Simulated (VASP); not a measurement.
The system is BaZnAsF.

```
CELL_PARAMETERS angstrom
4.29923 0.00000 0.00000
0.00000 4.29923 0.00000
0.00000 0.00000 9.62169
ATOMIC_POSITIONS crystal
Ba 0.50000 0.00000 0.16451
Ba 0.00000 0.50000 0.83549
As 0.50000 0.00000 0.65661
As 0.00000 0.50000 0.34339
Zn 0.00000 0.00000 0.50000
Zn 0.50000 0.50000 0.50000
F 0.00000 0.00000 0.00000
F 0.50000 0.50000 0.00000
```

The cell is a database's computed one.

* Program: VASP 6.6.1
* Task: single point
* Functional: PBE
* Potentials or basis: VASP PAW PBE potentials, release 64 (Ba_sv, As, Zn, F)
* Cutoff: 520 eV
* k mesh: 6 × 6 × 3
* Occupations: fermi-dirac, width 0.05 eV
* Spin: no spin polarisation

On this cell: pressure -0.2 GPa; largest force 0.090 eV/Å; band gap on the k mesh 0.23 eV, direct.

The same run follows on a disturbed copy (atoms moved at random, drawn with an rms of 0.05 Å):

```
CELL_PARAMETERS angstrom
4.29923 0.00000 0.00000
0.00000 4.29923 0.00000
0.00000 0.00000 9.62169
ATOMIC_POSITIONS crystal
Ba 0.49179 0.98889 0.16187
Ba 0.00420 0.51495 0.83430
As 0.49144 0.00691 0.65549
As 0.00478 0.49904 0.34262
Zn 0.98961 0.98247 0.49883
Zn 0.50563 0.49523 0.49906
F 0.00460 0.00347 0.00341
F 0.49945 0.50443 0.99755
```

Task: What changes?

Result: The energy moves by +3.9 meV/atom; pressure 0.0 GPa; largest force 0.321 eV/Å; band gap on the k mesh 0.29 eV, direct.

Forces on the atoms (eV/Å):
```
Ba   0.194  0.221  0.130
Ba  -0.098 -0.173  0.027
As   0.023 -0.042 -0.052
As  -0.022 -0.181  0.087
Zn   0.078  0.205  0.008
Zn  -0.073  0.021 -0.022
F   -0.145  0.048 -0.159
F    0.044 -0.099 -0.020
```

Stress tensor (GPa, compression positive):
```
-0.08  0.01  0.08
 0.01 -0.15  0.32
 0.08  0.32  0.16
```

Caveats: spin-orbit coupling is left out, which moves the levels of the heavy elements; an odd mesh through Γ misses points on the zone boundary, where band edges often lie.

Timing: of two timed runs behind this (PBE single point; inputs of 8 atoms), the shorter needed 1.7 min of wall time and the longer 4.9 min, on one MPI rank of Intel Xeon 6975P-C (Granite Rapids). Launch command: `mpirun -np 1 vasp_std > vasp.out`. The hosts were shared, so the times are rough.
